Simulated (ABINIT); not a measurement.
The system is BaSi2.

```
Ba Si
1.0
     4.06203    0.00000    0.00000
    -2.03101    3.51782    0.00000
     0.00000    0.00000    5.40911
Ba Si
1 2
Direct
  0.00000 0.00000 0.00000
  0.33333 0.66667 0.43576
  0.66667 0.33333 0.56424
```

The cell is a database's computed one.

Base run:

```yaml
Program: ABINIT 10.8.3 (patched build)
Functional: AM05
Potentials_or_basis: JTH PAW PBE v2.0
Cutoff: 408 eV
k_mesh: 8 × 8 × 5
Occupations: fermi-dirac, width 0.05 eV
Spin: no spin polarisation
```

Its results: band gap on the k mesh none (metal or under the smearing width); pressure -1.9 GPa; largest force 0.013 eV/Å.

After a change of settings the same cell gave: band gap on the k mesh none (metal or under the smearing width); pressure 1.5 GPa; largest force 0.043 eV/Å. Which change was it?
A. functional from AM05 to LDA; potentials or basis from JTH PAW PBE v2.0 to PseudoDojo NC SR LDA v0.4 stringent; cutoff from 408 eV to 599 eV
B. functional from AM05 to PBEsol; k mesh from 8 × 8 × 5 to 5 × 5 × 3
C. functional from AM05 to BP86
D. functional from AM05 to RPBE

D.

RPBE binds less tightly than AM05, so the same cell stands under more pressure.

Caveats: this set's barium file shifts pressures by 1.5 GPa and gaps by 0.1 eV against other sets; the PAW data sets were made with another functional, which shifts forces and pressure a little; spin-orbit coupling is left out, which moves the levels of the heavy elements.

Runs at the PBE level aren't shown here.

Cost: 9 timed runs behind this (inputs of 3 atoms) took 12 to 88 s of wall time each (median 55 s), on one thread of Intel Xeon 6975P-C (Granite Rapids). For example: PBEsol single point, 12 s; RPBE band structure, 48 s; BP86 band structure, 51 s; AM05 band structure, 55 s; LDA band structure, 88 s. Launch command: `abinit run.abi > log 2>&1`. Each time covers all that its run computed. The hosts were shared with other jobs, which can slow a run.
